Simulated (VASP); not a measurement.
**MgPd3 under changes of volume**

One of the cells (15.549 Å³/atom); the others are scaled copies at fixed shape and fractional positions:

```xyz
4
Lattice="3.9621 0.0000 0.0000 0.0000 3.9621 0.0000 0.0000 0.0000 3.9621" Properties=species:S:1:pos:R:3 pbc="T T T"
Pd    1.9811    0.0000    1.9811
Pd    1.9811    1.9811    0.0000
Pd    0.0000    1.9811    1.9811
Mg    0.0000    0.0000    0.0000
```

The cell comes from a database or a generator and needn't be the stable form of this composition.

```yaml
Program: VASP 6.6.1
Functional: PBE
Potentials_or_basis: VASP PAW PBE potentials, release 64 (Pd, Mg)
Cutoff: 520 eV
k_mesh: 7 × 7 × 7
Occupations: fermi-dirac, width 0.05 eV
Spin: no spin polarisation
```

```csv
volume (Å³/atom),energy over the lowest point (meV/atom),pressure (GPa)
14.330,?,?
14.635,28.52,9.9
14.940,12.93,6.4
15.549,0.00,0.5
15.854,1.33,-2.0
16.159,7.06,-4.1
```

Q: What does the run at 14.330 Å³/atom give?

A: Energy over the lowest point 51.23 meV/atom; pressure 13.9 GPa.

Worked out: A Birch-Murnaghan fit of order 3 (a polynomial in V^(-2/3)) to the other rows has its minimum at 15.62 Å³/atom with B0 = V·E''(V) = 130 GPa and B' = 5.1. It gives 51.25 meV/atom at 14.330 Å³/atom, against the run's 51.23, and -dE/dV = 14.0 GPa, against 13.9.

Energies are extrapolated to zero smearing.

Run times: 6 timed runs behind this (PBE equation of state; inputs of 4 atoms) took 35 to 46 s of wall time each (median 43 s), on one MPI rank of Intel Xeon Platinum 8375C (Ice Lake). Launch command: `mpirun -np 1 vasp_std > vasp.out`. The hosts were shared, so the times are rough.
